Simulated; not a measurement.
# ¹⁷O quadrupole couplings across 7 crystals

Computed with an electronic-structure code: DFT, r2SCAN, plane waves and PAW, scalar-relativistic, 500 eV cutoff. Q = -25.58 mb (Pyykkö 2018), I = 5/2. The cells come from the COD and the Materials Project (computed, not necessarily observed phases), with the atoms as given or relaxed (PBE, cell held). Calculated pressures reach 5 GPa in size and forces 0.5 eV/Å in them. Spin–orbit coupling is left out, which moves gradients at and beside heavy atoms (Ba, Bi) by some per cent and at some sites by far more. At most two sites a crystal are listed; metals, magnetic cells and gradients under 0.03 × 10²¹ V/m² (0.12 where the gap is under 1 eV) that symmetry doesn't force to zero are left out, and those under about 0.1 are uncertain even in sign.

```csv
crystal,space group,first shell of O,C_Q (MHz),η
Bi3BTeO9,P6_3,1 B at 1.38 Å; also 3 Bi at 2.33–3.04 Å,3.45,0.32
BaBiO3,C2/m,"2 Bi at 2.14–2.28 Å, angle 160°; also 2 Ba at 2.77–2.79 Å",-6.82,0.02
NaSrB5O9,P2_1/c,"2 B at 1.37–1.48 Å, angle 127°; also 1 Na at 2.87 Å, 1 Sr at 2.90 Å",-5.28,0.11
NaSrB5O9,P2_1/c,"2 B at 1.45–1.46 Å, angle 117°; also 1 Sr at 2.61 Å",-5.50,0.90
SrAl2Si2O8,C2/c,"1 Si at 1.66 Å, 1 Al at 1.78 Å, angle 138°; also 2 Sr at 2.63–2.66 Å",-3.37,0.63
SrAl2Si2O8,C2/c,"1 Si at 1.63 Å, 1 Al at 1.76 Å, angle 129°; also 1 Sr at 3.26 Å",-3.71,0.37
BaBiO3,C2/m,"2 Bi at 2.15–2.30 Å, 1 Ba at 2.65 Å; also 2 Ba at 3.12 Å",-6.88,0.06
Bi3BTeO9,P6_3,"1 Te at 1.94 Å, 2 Bi at 2.25–2.48 Å",-6.50,0.80
CaGeO3,Pnma,"2 Ge at 1.90–1.91 Å, 1 Ca at 2.31 Å; also 3 Ca at 2.53–3.17 Å",-7.21,0.03
CaGeO3,Pnma,"2 Ge at 1.90 Å, 2 Ca at 2.30–2.40 Å; also 2 Ca at 2.94–2.99 Å",-7.28,0.09
Cu2O,Pn-3m,4 Cu at 1.84 Å,?,?
Li10B14Cl2O25,F23,4 B at 1.72 Å; also 4 Li at 2.84 Å,0,–
Li10B14Cl2O25,F23,"2 B at 1.44–1.49 Å, 2 Li at 2.01–2.08 Å; also 2 Li at 3.02–3.21 Å",-5.17,0.76
```

Q: Estimate the withheld values.

A: Cu2O (4 Cu at 1.84 Å): C_Q = 0 MHz, η = –.

By the number of first neighbours, |C_Q| spans 3.4 to 6.8 MHz with 2, 6.5 to 7.2 MHz with 3, 0 to 7.3 MHz with 4.

Where η is near 1 the sign of C_Q means little.

In BaBiO3 small gradients can still move by 0.1 × 10²¹ V/m² or more with the k-mesh.

Time and hardware: 7 timed runs behind this (inputs of 6 to 64 atoms) took 2.1 s to 13 min of wall time each (median 1.7 min), on 1 to 4 threads of various Arm Neoverse and Intel Xeon processors. Launch command of the longest: `dft run input.yaml --threads 1 --pin off --max-ram 3072MiB --backend cpu --events-out ev --progress --plain --runs-dir out`. The hosts were shared, and the program was a development build.
